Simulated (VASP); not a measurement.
Runs of VASP 6.6.1 on TbO2. Symmetry: Fm-3m, No. 225, cubic system. The conventional cell has a = 5.220 Å, b = 5.220 Å, c = 5.220 Å, α = 90.00°, β = 90.00°, γ = 90.00°. Around Tb (site symmetry m-3m) lie 8 O at 2.26 Å. Around O (site symmetry -43m) lie 4 Tb at 2.26 Å. 

| level | gap on the mesh (eV) | pressure (GPa) | moment (μB) |
| --- | --- | --- | --- |
| PBEsol | 0.32 | 5.2 | 6.99 |
| r2SCAN | (b) | 6.4 | 7.00 |
| TPSS | (d) | (c) | 7.00 |
| PW91 | 0.27 | 13.5 | 6.99 |
| SCAN | 0.73 | 4.7 | 7.00 |
| LDA | 0.24 | 0.6 | (a) |
| PBE | 0.32 | 12.8 | 6.99 |
| BLYP | 0.33 | 20.7 | 6.99 |
| revPBE | 0.34 | 16.9 | 6.99 |
| RPBE | 0.34 | 17.8 | 6.99 |

Alike in all rows: task band structure; potentials or basis VASP PAW PBE potentials, release 64 (Tb, O); spin collinear, ferromagnetic start; cell as given; k mesh 7 × 7 × 7; cutoff (eV) 520; smearing fermi-dirac 0.05 eV.

Q: Estimate the missing entries.

A: (a) 6.98; (b) 0.76; (c) 9.4; (d) 0.44.

Caveats: the magnetic or orbital state may not be the lowest; spin-orbit coupling is left out, which moves the levels of the heavy elements; the mesh misses the band edges, which the band path finds closer together; without U or exact exchange the f levels are misplaced, which can shift volumes; the PAW data sets were made with another functional, which shifts forces and pressure a little (some runs).

A k mesh can miss the band edges, and the runs leave out spin-orbit coupling on Tb.

Time and hardware: 10 timed runs behind this (inputs of 3 atoms) took 2.9 to 12 min of wall time each (median 3.9 min), on one MPI rank of Intel Xeon 6975P-C (Granite Rapids). For example: RPBE band structure, 2.9 min; PBE band structure, 3.2 min; LDA band structure, 3.6 min; PW91 band structure, 4.2 min; SCAN band structure, 11 min; TPSS band structure, 12 min. The times give a sense of scale, and aren't a controlled comparison. The hosts were shared with other jobs.
